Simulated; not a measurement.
Crystal: TiRh.

```
Rh Ti
1.0
     2.98800    0.00000    0.00000
     0.00000    2.98800    0.00000
     0.00000    0.00000    3.35000
Rh Ti
1 1
Direct
  0.00000 0.00000 0.00000
  0.50000 0.50000 0.50000
```

| Item | Value |
| --- | --- |
| Program | unnamed code |
| Task | single point |
| Functional | PBEsol |
| Potentials or basis | all-electron LAPW, scalar-relativistic |
| Cutoff | 263 eV (chosen from the basis error) |
| Basis error allowed | 0.001 eV/atom |
| k mesh | 9 × 9 × 8 |
| Occupations | fermi-dirac, width 0.05 eV |
| Spin | no spin polarisation |

On this cell: pressure -6.7 GPa; largest force under 0.003 eV/Å; band gap on the k mesh none (metal or under the smearing width).

The same run follows on a disturbed copy (atoms moved at random, drawn with an rms of 0.05 Å):

```
Rh Ti
1.0
     2.98800    0.00000    0.00000
     0.00000    2.98800    0.00000
     0.00000    0.00000    3.35000
Rh Ti
1 1
Direct
  0.99333 0.00013 0.00863
  0.48819 0.50090 0.50897
```

Task: What changes?

Result: The energy (extrapolated to zero smearing) moves by +0.2 meV/atom; pressure -6.7 GPa; largest force 0.057 eV/Å; band gap on the k mesh none (metal or under the smearing width).

Forces on the atoms (eV/Å):
```
Rh  -0.056  0.008  0.005
Ti   0.056 -0.008 -0.005
```

Stress tensor (GPa, compression positive):
```
-7.71  0.00  0.00
 0.00 -7.69  0.00
 0.00  0.00 -4.74
```

Run times: of two timed runs behind this (PBEsol single point; inputs of 2 atoms), the shorter took 20 s of wall time and the longer 2.3 min, on one thread of Arm Neoverse V2. Launch command: `dft run input.yaml --threads 1 --pin off --max-ram 3072MiB --backend cpu --events-out ev --progress --plain --runs-dir out`. The hosts were shared, so the times are rough. The program was a development build.
